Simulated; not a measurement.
# Pressure against volume: LuTe

```yaml
crystal:
  lattice:
    - [0.00000, 2.98050, 2.98050]
    - [2.98050, 0.00000, 2.98050]
    - [2.98050, 2.98050, 0.00000]
  atoms:
    - { symbol: Lu, position: [0.00000, 0.00000, 0.00000] }
    - { symbol: Te, position: [0.50000, 0.50000, 0.50000] }
```

The cell is COD entry 1538178, as deposited and not checked against the literature; nothing was relaxed.

Spin–orbit coupling is left out, though it moves levels of the heavy atoms by tenths of an eV or more.

Methods: DFT, PBE, all-electron LAPW, scalar-relativistic; DFT, PBE, PAW with the program's default frozen-core files, scalar-relativistic.

For LAPW: a Γ-centred 12×12×12 k mesh, Fermi–Dirac smearing of 0.03 eV, basis error target 1 meV/atom, no spin polarisation. PAW takes a cutoff of 420 eV at this cell. The runs share mesh, smearing and spin set-up. Plane-wave (PAW) pressures include the program's estimate of the Pulay term.

The cell above is scaled evenly, with fractional coordinates and shape held.

```
V/V(cell)  V (Å³/atom)  P, LAPW (GPa)  P, PAW (GPa)
   0.9600       25.418              ?             ?
   0.9800       25.947           4.68          4.67
   1.0000       26.477           3.02          3.01
   1.0200       27.006           1.53          1.52
   1.0400       27.536           0.20          0.19
```

Problem. Fill in the row V/V(cell) = 0.9600.

Solution. P, LAPW (GPa) = 6.52, P, PAW (GPa) = 6.51.

Cost: 10 timed runs behind this (inputs of 2 atoms) took 5.1 to 24 s of wall time each (median 15 s), on one thread of Intel Xeon 6975P-C (Granite Rapids). Launch command: `dft run input.yaml --threads 1 --pin off --max-ram 2048MiB --backend cpu --events-out ev --progress --plain --runs-dir out`. The hosts were shared with other jobs. The program was a development build.
